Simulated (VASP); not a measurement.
ScPt:

```
Sc Pt
1.0
     3.28943    0.00000    0.00000
     0.00000    3.28943    0.00000
     0.00000    0.00000    3.28943
Sc Pt
1 1
Direct
  0.50000 0.50000 0.50000
  0.00000 0.00000 0.00000
```

The cell comes from a database or a generator and needn't be the stable form of this composition.

- Program: VASP 6.6.1
- Task: relaxation of cell and atoms
- Functional: PBEsol
- Potentials or basis: VASP PAW PBE potentials, release 64 (Sc_sv, Pt)
- Cutoff: 300 eV
- k mesh: 12 × 12 × 12
- Occupations: gaussian, width 0.1 eV
- Spin: no spin polarisation

At the start: pressure -4.1 GPa; volume 17.80 Å³/atom.

Problem. Where does the relaxation end?

Solution. Over 3 steps the energy falls by 6.7 meV/atom and the volume is 17.29 Å³/atom (-2.8 %); space group Pm-3m (No. 221, to 0.05 Å).

The path:
```csv
step,energy change (eV),largest force (eV/Å),pressure (GPa),volume (Å³)
1,0.0000,0.0000,-4.15,35.59
2,0.0116,0.0000,6.40,33.27
3,-0.0135,0.0000,-0.04,34.59
```

Final structure:
```cif
data_structure
_symmetry_space_group_name_H-M 'P 1'
_symmetry_Int_Tables_number 1
_cell_length_a 3.2581
_cell_length_b 3.2581
_cell_length_c 3.2581
_cell_angle_alpha 90.000
_cell_angle_beta 90.000
_cell_angle_gamma 90.000
_cell_volume 34.59
loop_
_atom_site_label
_atom_site_type_symbol
_atom_site_fract_x
_atom_site_fract_y
_atom_site_fract_z
_atom_site_occupancy
Sc1 Sc 0.50000 0.50000 0.50000 1
Pt1 Pt 0.00000 0.00000 0.00000 1
```

Caveat: the PAW data sets were made with another functional, which shifts forces and pressure a little.

Timing: the PBEsol cell relaxation behind this (2 atoms in its input) needed 28 s on one MPI rank of Intel Xeon 6975P-C (Granite Rapids). Launch command: `mpirun -np 1 vasp_std > vasp.out`. The host was shared, so the time is rough.
